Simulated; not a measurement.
HfB on a mismatched substrate

Method: DFT PBEsol, scalar-relativistic, plane waves, PAW. Settings: 420 eV cutoff, 16×16×12 k-mesh, Gaussian smearing of 0.10 eV, no spin polarisation.

Starting point, cell and atoms relaxed:

```xyz
4
Lattice="2.3939 2.3939 0.0000 -2.3939 2.3939 0.0000 0.0000 0.0000 4.7879" Properties=species:S:1:pos:R:3 pbc="T T T"
Hf    0.0000    2.3939    0.0000
Hf    0.0000    0.0000    2.3939
B     0.0000    0.0000    0.0000
B     0.0000    2.3939    2.3939
```

The a-b plane is strained alike in both directions, as on a substrate, while c and the atoms relax within the symmetry that the strain leaves. Stress is positive in compression; energies are free energies at the smearing used, per atom. In a metal the modulus and the response of c depend on the k mesh and the smearing, and in simple metals such as Al they can be off by tens of per cent.

Spin–orbit coupling is left out, which can shift energies with elements as heavy as these.

```
strain (%) c (Å)  σ in plane (GPa)  ΔE (meV/atom)
      -4.5  4.8477             26.67          93.00
      -3.0  4.8267             16.44          39.47
      -1.5  4.8065              7.59           9.40
      +0.0  4.7879             -0.02           0.00
      +1.5  4.7670             -6.43           8.57
      +3.0  4.7466            -11.81          32.60
      +4.5  4.7265            -16.31          69.85
```

Task: Get the biaxial modulus twice, from the stresses and from the energies of the innermost pair.

Result: From stress: M = −Δσ/Δε = (7.59 − (-6.43)) / 0.030 = 467 GPa. Two in-plane directions each store σε/2, so the energy density is Mε²: M = (mean ΔE)/(V ε²) = 8.99 meV / (13.720 Å³ × 0.015²) × 0.16022 GPa Å³/meV = 467 GPa. The two agree.

Task: How well does Mε², with M from the stresses, predict the outermost points?

Result: 81.0 meV predicted against 93.0 computed at -4.5 %; 81.0 meV predicted against 69.8 computed at +4.5 %. Compression costs more than stretching, the usual sign of bonds that stiffen as they shorten.

Task: How does c respond, and up to what thickness can a film with 1 % or 2 % misfit stay coherent on a thick substrate?

Result: c answers with ε_c = −0.28 ε. In an isotropic solid that ratio is 2ν/(1 − ν), so ν = r/(2 + r) = 0.12. A film of thickness h stores Mε²h per area, 46.7 mJ/m² per nm at 1 %. The Matthews–Blakeslee balance for pure edge misfit dislocations, h = b/(8πf(1 + ν)) × (ln(h/b) + 1), with b taken as the in-plane vector a = 3.39 Å, solved by iteration, gives 4.2 nm at f = 1 % and 1.5 nm at 2 %. This is an isotropic estimate in which the moduli cancel; the real Burgers vector, glide system, anisotropy and slow kinetics can shift it by a factor of a few, mostly upward.

Wall times with 4 atoms in the input, where recorded: PBEsol single point, 47 s on one thread of Arm Neoverse N1; PBEsol cell relaxation (6 runs), 2.2 to 2.9 min each on one thread of Arm Neoverse V2. Launch command: `dft run input.yaml --threads 1 --pin off --max-ram 2560MiB --backend cpu --events-out ev --progress --plain --runs-dir out`. The times give a sense of scale, and aren't a controlled comparison. The hosts were shared, and the program was a development build.
